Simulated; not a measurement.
**AgBr under changes of volume**

One of the cells (24.964 Å³/atom); the others are scaled copies at fixed shape and fractional positions:

```xyz
4
Lattice="4.1122 0.0000 0.0000 0.0000 4.1547 0.0000 -0.1172 0.0000 5.8446" Properties=species:S:1:pos:R:3 pbc="T T T"
Ag    0.8294    1.0387    1.4020
Ag    3.1656    3.1160    4.4426
Br    2.9437    3.1160    1.4927
Br    1.0513    1.0387    4.3519
```

The cell comes from a database or a generator and needn't be the stable form of this composition.

* Program: an electronic-structure code
* Functional: PBE
* Potentials or basis: built-in PAW
* Cutoff: 420 eV (not typed: the program's choice for these potentials)
* k mesh: 7 × 7 × 5
* Occupations: fermi-dirac, width 0.05 eV
* Spin: no spin polarisation

```tsv
volume (Å³/atom)	energy over the lowest point (meV/atom)	pressure (GPa)	gap on the mesh (eV)	largest force (eV/Å)
23.466	10.64	2.6	0.71	0.074
23.965	4.16	1.6	0.71	0.067
24.464	0.73	0.6	0.71	0.061
24.964	0.00	-0.2	0.72	0.057
25.463	1.64	-0.9	0.73	0.072
25.962	5.36	-1.5	0.74	0.086
26.461	?	?	?	?
```

Problem. What does the run at 26.461 Å³/atom give?

Solution. Energy over the lowest point 10.90 meV/atom; pressure -2.1 GPa; gap on the mesh 0.75 eV; largest force 0.098 eV/Å.

Worked out: A Birch-Murnaghan fit of order 3 (a polynomial in V^(-2/3)) to the other rows has its minimum at 24.86 Å³/atom with B0 = V·E''(V) = 39 GPa and B' = 5.4 at fixed shape and positions, which overstates the stiffness. It gives 10.91 meV/atom at 26.461 Å³/atom, against the run's 10.90, and -dE/dV = -2.1 GPa, against -2.1. A straight line through the other rows of the gap, of slope 0.309 eV per unit of ln V, extrapolates to 0.74 eV, against the run's 0.75.

Energies are extrapolated to zero smearing.


A mesh can miss the band edges. Spin-orbit coupling on Ag, Br is left out.

Time and hardware: 7 timed runs behind this (PBE single point; inputs of 4 atoms) took 5.1 to 5.2 s of wall time each (median 5.1 s), on 2 threads of Arm Neoverse V1. Launch command: `dft run input.yaml --threads 2 --pin off --max-ram 5120MiB --backend cpu --events-out ev --progress --plain --runs-dir out`. The hosts were shared with other jobs. The program was a development build.
